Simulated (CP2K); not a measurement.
# W (Im-3m) in CP2K: further runs, part 2 of 2

CP2K 2026.2. The steps go on from the part before.

### 4 Relaxation of cell and atoms, PBEsol

w_vcrelax.inp reads:

```
&GLOBAL
  PROJECT w_vcrelax
  RUN_TYPE CELL_OPT
  PRINT_LEVEL LOW
&END GLOBAL
&FORCE_EVAL
  METHOD QS
  STRESS_TENSOR ANALYTICAL
  &DFT
    BASIS_SET_FILE_NAME BASIS_MOLOPT_UZH
    POTENTIAL_FILE_NAME POTENTIAL_UZH
    &MGRID
      CUTOFF 675
      REL_CUTOFF 60
      NGRIDS 5
    &END MGRID
    &QS
      METHOD GPW
      EPS_DEFAULT 1.0E-9
      EXTRAPOLATION USE_PREV_P
    &END QS
    &KPOINTS
      SCHEME MONKHORST-PACK 9 9 9
      GAMMA_CENTERED T
    &END KPOINTS
    &SCF
      SCF_GUESS ATOMIC
      EPS_SCF 1.0E-6
      MAX_SCF 100
      ADDED_MOS 11
      CHOLESKY OFF
      EPS_EIGVAL 1.0E-7
      &DIAGONALIZATION ON
        ALGORITHM STANDARD
      &END DIAGONALIZATION
      &MIXING ON
        METHOD BROYDEN_MIXING
        ALPHA 0.4
        BETA 1.5
        NBUFFER 8
      &END MIXING
      &SMEAR ON
        METHOD FERMI_DIRAC
        ELECTRONIC_TEMPERATURE [K] 580.226
      &END SMEAR
    &END SCF
    &XC
      &XC_FUNCTIONAL
        &GGA_X_PBE_SOL
        &END GGA_X_PBE_SOL
        &GGA_C_PBE_SOL
        &END GGA_C_PBE_SOL
      &END XC_FUNCTIONAL
    &END XC
    &PRINT
      &KPOINTS ON
      &END KPOINTS
      &MULLIKEN ON
        &EACH
          CELL_OPT 0
        &END EACH
        ADD_LAST NUMERIC
      &END MULLIKEN
      &MO ON
        ENERGIES T
        OCCUPATION_NUMBERS T
        &EACH
          QS_SCF 0
          CELL_OPT 0
        &END EACH
        ADD_LAST NUMERIC
      &END MO
    &END PRINT
  &END DFT
  &SUBSYS
    &CELL
      ABC 2.7407019351 2.7407019351 2.7407019351
      ALPHA_BETA_GAMMA 109.4712206334 109.4712206344 109.4712206344
      PERIODIC XYZ
    &END CELL
    &COORD
      SCALED
      W   0.0000000000 0.0000000000 0.0000000000
    &END COORD
    &KIND W
      BASIS_SET TZVP-MOLOPT-PBE-GTH-q14
      POTENTIAL GTH-PBE-q14
    &END KIND
    &PRINT
      &ATOMIC_COORDINATES ON
      &END ATOMIC_COORDINATES
      &CELL ON
      &END CELL
    &END PRINT
  &END SUBSYS
  &PRINT
    &FORCES ON
    &END FORCES
    &STRESS_TENSOR ON
    &END STRESS_TENSOR
  &END PRINT
&END FORCE_EVAL
&MOTION
  &CELL_OPT
    OPTIMIZER BFGS
    MAX_ITER 40
    MAX_FORCE [eV*angstrom^-1] 0.02
    RMS_FORCE [eV*angstrom^-1] 0.02
    MAX_DR 1.0E-2
    RMS_DR 1.0E-2
    EXTERNAL_PRESSURE [bar] 0.0
    PRESSURE_TOLERANCE [bar] 300
    KEEP_SPACE_GROUP T
  &END CELL_OPT
  &PRINT
    &TRAJECTORY ON
    &END TRAJECTORY
    &CELL ON
    &END CELL
    &FORCES ON
    &END FORCES
    &STRESS ON
    &END STRESS
    &RESTART OFF
    &END RESTART
    &RESTART_HISTORY OFF
    &END RESTART_HISTORY
  &END PRINT
&END MOTION
```

Potentials or basis: POTENTIAL_UZH W GTH-PBE-q14; TZVP-MOLOPT-PBE-GTH basis.

Command:

```
$ OMP_NUM_THREADS=1 cp2k.psmp -i w_vcrelax.inp -o w_vcrelax.out
```

w_vcrelax.out:

```text

 CP2K| version string:                                       CP2K version 2026.2
 CP2K| Input file name                                             w_vcrelax.inp

 GLOBAL| Force Environment number                                              1
 GLOBAL| Basis set file name                                    BASIS_MOLOPT_UZH
 GLOBAL| Potential file name                                       POTENTIAL_UZH
 GLOBAL| MM Potential file name                                     MM_POTENTIAL
 GLOBAL| Coordinate file name                                      __STD_INPUT__
 GLOBAL| Method name                                                        CP2K
 GLOBAL| Project name                                                  w_vcrelax
 GLOBAL| Run type                                                       CELL_OPT
 GLOBAL| FFT library                                                       FFTW3
 GLOBAL| Diagonalization library                                       ScaLAPACK
 GLOBAL| Cholesky decomposition library                                ScaLAPACK
 GLOBAL| DGEMM library                                                      BLAS
 GLOBAL| Direct generalized diagonalization requested                          F
 GLOBAL| Matrix multiplication library                                 ScaLAPACK
 GLOBAL| Global print level                                                  LOW
 GLOBAL| Total number of message passing processes                             1
 GLOBAL| Number of threads for this process                                    1
 GLOBAL| CPU model name                          Intel(R) Xeon(R) Platinum 8488C

 CELL| Volume [angstrom^3]:                                            15.847601
 CELL| Vector a [angstrom]:       2.741     0.000     0.000   |a| =     2.740702
 CELL| Vector b [angstrom]:      -0.914     2.584     0.000   |b| =     2.740702
 CELL| Vector c [angstrom]:      -0.914    -1.292     2.238   |c| =     2.740702
[... 620 lines left out ...]

 *******************************************************************************
 ***                    GEOMETRY OPTIMIZATION COMPLETED                      ***
 *******************************************************************************

 write_final_structure: Optimization converged, writing XYZ file gladly:
  w_vcrelax-FINAL-1_3.xyz

 write_final_structure: Optimization converged, writing CIF file gladly:
  w_vcrelax-FINAL-1_3.cif

 write_final_structure: Done!

                    Reevaluating energy at the minimum

 CELL| Volume [angstrom^3]:                                            15.654223
 CELL| Vector a [angstrom]:       2.731     0.000     0.000   |a| =     2.731439
 CELL| Vector b [angstrom]:      -0.914     2.574     0.000   |b| =     2.731440
 CELL| Vector c [angstrom]:      -0.914    -1.292     2.226   |c| =     2.731444
 CELL| Angle (b,c), alpha [degree]:                                   109.505387
 CELL| Angle (a,c), beta  [degree]:                                   109.539824
 CELL| Angle (a,b), gamma [degree]:                                   109.539856
 CELL| Numerically orthorhombic:                                              NO
 CELL| Periodicity                                                           XYZ
[... 370 lines left out ...]
 MO|     17               1.802703              49.054042               0.000000
 MO|     18               1.873567              50.982354               0.000000
 MO| Sum:                                                              14.000000
 MO| E(Fermi):            0.599368 a.u.         16.309620 eV
 MO| Band gap:            0.143896 a.u.          3.915621 eV

 [... the levels of further k-points ...]

 !-----------------------------------------------------------------------------!
                     Mulliken Population Analysis

 #  Atom  Element  Kind  Atomic population                           Net charge
       1     W        1         14.000000                              0.000000
 # Total charge                             14.000000                  0.000000

 !-----------------------------------------------------------------------------!

 ENERGY| Total FORCE_EVAL ( QS ) energy [hartree]            -68.078531169991791
```

Results:

* Free energy: -1852.5110 eV
* Relaxed volume: 15.65 Å³/atom
* Relaxed cell: a = 2.731 Å, b = 2.731 Å, c = 2.731 Å, α = 109.51°, β = 109.54°, γ = 109.54°
* Space group after relaxing (to 0.05 Å): Im-3m (No. 229)
* Energy gained by relaxing: 2.3 meV/atom
* Ionic steps: 5
* Pressure after relaxing: 0.0 GPa
* Band gap on the k mesh: none (metal or under the smearing width)

The path:
```csv
step,energy change (eV),largest force (eV/Å),volume (Å³)
1,0.0000,0.0000,15.85
2,-0.0007,0.0000,15.82
3,-0.0023,0.0000,15.65
4,-0.0023,0.0000,15.65
5,-0.0023,0.0000,15.65
```

Final structure:
```yaml
crystal:
  lattice:
    - [2.73144, 0.00000, 0.00000]
    - [-0.91356, 2.57413, 0.00000]
    - [-0.91356, -1.29198, 2.22643]
  atoms:
    - { symbol: W, position: [0.00000, 0.00000, 0.00000] }
```

Caveat: the potentials were made for another functional, which shifts forces and pressure; the basis of atomic orbitals isn't converged, which shifts pressures, moduli and gaps; the run breaks the cell's symmetry a little. Spin-orbit coupling is left out, which matters for the levels of W.

### 5 Relaxation of cell and atoms, revPBE

Edit w_vcrelax.inp of step 4 so:

```diff
@@ -48,6 +48,6 @@
       &XC_FUNCTIONAL
-        &GGA_X_PBE_SOL
-        &END GGA_X_PBE_SOL
-        &GGA_C_PBE_SOL
-        &END GGA_C_PBE_SOL
+        &GGA_X_PBE_R
+        &END GGA_X_PBE_R
+        &GGA_C_PBE
+        &END GGA_C_PBE
       &END XC_FUNCTIONAL
```

Command:

```
$ OMP_NUM_THREADS=1 cp2k.psmp -i w_vcrelax.inp -o w_vcrelax.out
```

It converged, with:

| Item | Value |
| --- | --- |
| Free energy | -1854.9121 eV |
| Relaxed volume | 16.11 Å³/atom |
| Relaxed cell | a = 2.753 Å, b = 2.753 Å, c = 2.753 Å, α = 109.42°, β = 109.38°, γ = 109.38° |
| Space group after relaxing (to 0.05 Å) | Im-3m (No. 229) |
| Energy gained by relaxing | 4.0 meV/atom |
| Ionic steps | 5 |
| Pressure after relaxing | 0.0 GPa |
| Band gap on the k mesh | none (metal or under the smearing width) |

The path:
| step | energy change (eV) | largest force (eV/Å) | volume (Å³) |
| --- | --- | --- | --- |
| 1 | 0.0000 | 0.0000 | 15.85 |
| 2 | -0.0011 | 0.0000 | 15.89 |
| 3 | -0.0040 | 0.0000 | 16.10 |
| 4 | -0.0040 | 0.0000 | 16.11 |
| 5 | -0.0040 | 0.0000 | 16.11 |

Final structure:
```
W
1.0
     2.75318    0.00000    0.00000
    -0.91356    2.59719    0.00000
    -0.91356   -1.29197    2.25305
W
1
Direct
  0.00000 0.00000 0.00000
```

Levels at points of the mesh, in eV from the Fermi level:
| k point | band 5 | band 6 | band 7 | band 8 | band 9 | band 10 |
| --- | --- | --- | --- | --- | --- | --- |
| (0.00, 0.00, 0.00) | -9.56 | -1.26 | -1.26 | -1.18 | 2.22 | 2.23 |

Caveat: the potentials were made for another functional, which shifts forces and pressure; the basis of atomic orbitals isn't converged, which shifts pressures, moduli and gaps; the run breaks the cell's symmetry a little.

### 6 Overview

```tsv
level	gap on the mesh (eV)	pressure (GPa)	relaxed volume (Å³/atom)
PBE	none	0.0	16.01
LDA	none	0.0	15.49
PBEsol	none	0.0	15.65
revPBE	none	0.0	16.11
```

Alike in all rows: task relaxation of cell and atoms; potentials or basis POTENTIAL_UZH W GTH-PBE-q14; TZVP-MOLOPT-PBE-GTH basis; no spin polarisation; cell relaxed; k mesh 9 × 9 × 9; smearing fermi-dirac 0.05 eV.

Caveats: the basis of atomic orbitals isn't converged, which shifts pressures, moduli and gaps; the run breaks the cell's symmetry a little; the potentials were made for another functional, which shifts forces and pressure (some runs).

Absolute energies hang on the potentials; compare differences alone.
